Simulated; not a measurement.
AlCu₃: how the k-point mesh moves the results

Theory: DFT PBE, scalar-relativistic, plane waves, PAW.

```xyz
8
Lattice="4.1595 0.0114 0.0050 0.0140 5.0051 -0.0062 0.0054 -0.0055 4.4515" Properties=species:S:1:pos:R:3 pbc="T T T"
Al    0.0130    0.0781    2.9433
Al    2.1954    2.3833    1.3884
Cu    0.0047    2.3499    2.9766
Cu    2.1552    0.1062    1.5630
Cu   -0.0863    1.2363    0.4502
Cu    0.0359    3.6733    0.7533
Cu    2.2760    1.4531    3.6843
Cu    2.2389    3.5382    3.7952
```

```
plane-wave cutoff : 420 eV
occupation rule   : Gaussian smearing, 0.1 eV
spin treatment    : unpolarised
```

The atoms are held and the k-point mesh is swept. Energies are extrapolated to zero smearing and count from the reference run, 8×6×6. The cell was strained and its atoms displaced at random, so that forces don't vanish. The meshes are Γ-centred. Pressure is positive in compression.

Times are rough; the reference took 71 s on 2 threads of AMD EPYC (Zen 3), with other jobs on the host, peak memory 0.9 GiB.

```
 mesh  ΔE (meV/atom) P (GPa) largest change of a force component (eV/Å) irreducible points wall time (s)
1×1×1            322    25.72                                       1.518                   1            1.4
2×2×2           34.0    23.90                                       0.362                   8            3.2
4×4×4          -6.25    24.53                                       0.072                  36             18
6×4×4          -11.2    24.44                                       0.047                  52             24
8×6×6           0.00    24.48                                       0.000                 148             71
```